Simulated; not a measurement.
# Equation of state of TlAgTe

A database entry relaxed whole under r2SCAN (Pnma):

```xyz
12
Lattice="8.7948 0.0000 0.0000 0.0000 4.9086 0.0000 0.0000 0.0000 7.9279" Properties=species:S:1:pos:R:3 pbc="T T T"
Tl    4.2855    3.6815    2.5375
Tl    4.5093    1.2272    5.3904
Tl    8.6829    3.6815    1.4264
Tl    0.1119    1.2272    6.5015
Ag    1.4665    3.6815    4.6310
Ag    7.3283    1.2272    3.2969
Ag    5.8639    3.6815    7.2609
Ag    2.9309    1.2272    0.6671
Te    7.1704    3.6815    4.7671
Te    1.6244    1.2272    3.1608
Te    2.7730    3.6815    7.1248
Te    6.0218    1.2272    0.8031
```

The cell was scaled uniformly, its shape held, and the atoms relaxed at each volume with plane-wave PAW DFT (r2SCAN, 500 eV, 4×6×4 Γ-centred mesh, fermi-dirac occupations of width 0.020 eV; no spin, no spin-orbit coupling). One row is withheld.

```json
{"volume (Å³/atom)": "26.810", "energy over the lowest (meV/atom)": "14.3", "pressure (GPa)": "2.88"}
{"volume (Å³/atom)": "27.380", "energy over the lowest (meV/atom)": "6.1", "pressure (GPa)": "1.79"}
{"volume (Å³/atom)": "27.951", "energy over the lowest (meV/atom)": "1.4", "pressure (GPa)": "0.83"}
{"volume (Å³/atom)": "28.521", "energy over the lowest (meV/atom)": "0.0", "pressure (GPa)": "0.00"}
{"volume (Å³/atom)": "29.091", "energy over the lowest (meV/atom)": "1.3", "pressure (GPa)": "-0.74"}
{"volume (Å³/atom)": "29.662", "energy over the lowest (meV/atom)": "?", "pressure (GPa)": "?"}
{"volume (Å³/atom)": "30.232", "energy over the lowest (meV/atom)": "11.0", "pressure (GPa)": "-1.91"}
```

Fit the pressures of the other rows to the third-order Birch-Murnaghan form.

With f = [(V₀/V)^(2/3) − 1]/2 and P = 3B₀f(1 + 2f)^(5/2)[1 + 3(B₀′ − 4)f/2], least squares gives V₀ = 28.52 Å³ an atom, B₀ = 39 GPa and B₀′ = 5.8; the rows miss the fit by less than 0.01 GPa. The slope of the energies differs from these pressures by less than 0.05 GPa.

What does the withheld row hold?

The fit gives -1.37 GPa at 29.662 Å³; the run gave -1.38 GPa and 5.1 meV an atom.

Caveats: the shape of the cell was held, so B₀ is an upper bound where the axes differ in stiffness; 0 K, fixed nuclei; the symmetry was kept, and this need not be the phase that is stable at 0 K; one mesh for all volumes; pressure is positive in compression.

Run times: 8 timed runs behind this (inputs of 12 atoms) needed 1.9 to 4.8 min of wall time each (median 2.8 min), on 4 threads of Intel Xeon Platinum 8375C (Ice Lake). Launch command: `dft run input.yaml --threads 4 --pin off --max-ram 10240MiB --backend cpu --events-out ev --progress --plain --runs-dir out`. The hosts were shared, and the program was a development build.
